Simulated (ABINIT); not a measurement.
Input of an ABINIT 10.8.3 (patched build) run:

The input run.abi:

```
# Datasets: one volume each
ndtset 7
getwfk -1
scalecart1 3*0.9795861087
scalecart2 3*0.9864848297
scalecart3 3*0.9932883884
scalecart4 3*1.0000000000
scalecart5 3*1.0066227096
scalecart6 3*1.0131594038
scalecart7 3*1.0196128224

# Pseudopotentials
pp_dirpath "./"
pseudos "Sn.GGA_PBE-JTH.xml, Se.GGA_PBE-JTH.xml"

# Structure
acell 7.2017462609 7.2017462609 11.5953595007
rprim
     1.0000000000     0.0000000000     0.0000000000
    -0.5000000000     0.8660254038     0.0000000000
     0.0000000000     0.0000000000     1.0000000000
ntypat 2
znucl 50 34
natom 3
typat 1 2 2
xred
     0.0000000000     0.0000000000     0.0000000000
     0.6666666667     0.3333333333     0.7510000000
     0.3333333333     0.6666666667     0.2490000000

# Plane-wave basis
ecut 272.113862 eV
pawecutdg 20.0

# k points
kptopt 1
ngkpt 8 8 5
nshiftk 1
shiftk 0.0 0.0 0.0

# Exchange and correlation
ixc 11

# Bands and occupations
nband 17
occopt 3
tsmear 0.05 eV

# SCF cycle
nstep 100
tolvrs 1.0e-9

# Output
iomode 3
prtwf 1
prtden 0
prteig 0
prtebands 0
enunit 1
```

Potentials or basis: JTH PAW PBE v2.0.

Run with:

```sh
$ abinit run.abi > log 2>&1
```

Problem. Predict the bulk modulus at fixed shape and positions.

Solution. 13.5 GPa (rough).

Problem. What does it give for the equilibrium volume?

Solution. 29.03 Å³/atom (rough: see the caveat).

Energy against volume, from the lowest point:
```tsv
volume (Å³/atom)	energy (meV/atom)
24.182	111.09
24.697	78.91
25.212	49.59
25.726	33.65
26.241	15.67
26.755	8.65
27.270	0.00
```

Caveat: the cutoff is too short for stress, so the log's stress isn't used; pressures at fixed basis lie under the slope of the energies; the fit is doubtful: noisy points or a state that changes with volume; the minimum lies near or beyond the end of the volumes run; the cell was scaled at fixed shape and fractional positions, which overstates the stiffness of a crystal with free parameters, most of all of layers and chains; this functional lacks dispersion, which binds the layers, so the pressure and a relaxed spacing across them are unreliable.

Timing: the PBE equation of state behind this (3 atoms in its input) took 2.3 min (wall time) on one thread of Arm Neoverse V1. The host was shared with other jobs.
